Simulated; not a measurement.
Input and command of a calculation (plane waves; scalar-relativistic PAW potentials unless the input names others):

```yaml
crystal:
  lattice:
    - [-1.7865467539, 2.4027357366, 2.546383721]
    - [1.7865467539, -2.4027357366, 2.546383721]
    - [1.7865467539, 2.4027357366, -2.546383721]
  atoms:
    - { symbol: Li, position: [0.7385447255, 0.2385447255, 0.5] }
    - { symbol: Li, position: [0.2614552745, 0.7614552745, 0.5] }
    - { symbol: C, position: [0.1307754622, 0.0, 0.1307754622] }
    - { symbol: C, position: [0.8692245378, 0.0, 0.8692245378] }
basis:
  ecutwfc: 420
kpoints:
  mp_grid: { grid: [8, 8, 8] }
hamiltonian:
  xc: pbesol
scf:
  max_iter: 50
output:
  forces: true
  eigenvalues: true
  stress: true
```

```bash
dft run input.yaml --threads 1 --pin off --max-ram 2560MiB --backend cpu --events-out ev --progress --plain --runs-dir out
```

Problem. Will this input run?

Solution. The program refuses it, because of no occupation method (scf.occupations: {"method": "gaussian", "width": 0.05} → not typed). With the sound run's settings it is accepted.

Abridged log:
```
Error: YAML parse error: `scf.occupations.method` is required: fixed only where the cell keeps a band gap throughout the run, explicit beside scf.occupations.values (under evaluate: without them), else a smearing such as fermi_dirac (scf.occupations.width is optional; its entry in the input reference gives the default)
```